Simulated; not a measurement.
# SiS2: the gap under pressure

SiS2, I-42d, a = 5.554 Å, c = 8.697 Å. The structure is a COD entry; whether it is the stable form wasn't checked. The program: r2SCAN, PAW, 500 eV, Γ-centred 6×6×6 mesh on 6 atoms, Gaussian smearing 0.02 eV; no spin polarisation. Cell and atoms are relaxed at each pressure, and no other structure is tried, so the rows at high pressure may lie past a change of phase. The gap is sought over the whole zone. The pressures are the targets, met within 0.05 GPa.

```
P (GPa) gap y (eV)
   -2.0           ?
    0.0       3.533
    2.0       3.216
    5.0       2.830
   10.0       2.495
   20.0       1.892
   40.0       0.931
```

Task: Fit y = E0 + αP + βP² to the other rows and predict the missing gap.

Result: Least squares on the rows shown. y = 3.4271 − 0.099508 P + 0.00093769 P². So α = -99.5 meV/GPa, but the rows at 0 and 2 GPa alone give -159 meV/GPa, so the parabola doesn't give the slope at zero pressure. With a term in P³ added, the coefficient of P becomes -0.1452, 46 % more, which shows how far this figure hangs on the form. At P = -2.0 the fit asked for gives 3.630 eV. The run gave 3.765 eV, so the fit is 0.135 eV too low, within twice the rms miss on the fitted rows (0.075 eV): the form describes this series only roughly. Note that among the fitted rows a band edge sits at another point of the zone at 10, 20, 40 GPa than at zero pressure, so one curve spans more than one gap.

The mesh isn't the same in all rows (6×6×6, 8×8×8). Semilocal functionals give gaps under the measured ones; changes of the gap mostly carry over better.

Cost: 13 of the runs behind this (inputs of 6 atoms) took 42 s to 3.1 min of wall time each (median 63 s), on 1 to 2 threads of Arm Neoverse V1 or Arm Neoverse V2. For example: r2SCAN cell relaxation, 63 s on 2 threads. Launch command of the longest: `dft run input.yaml --threads 1 --pin off --max-ram 2560MiB --backend cpu --events-out ev --progress --plain --runs-dir out`. The hosts were shared with other jobs. The program was a development build.
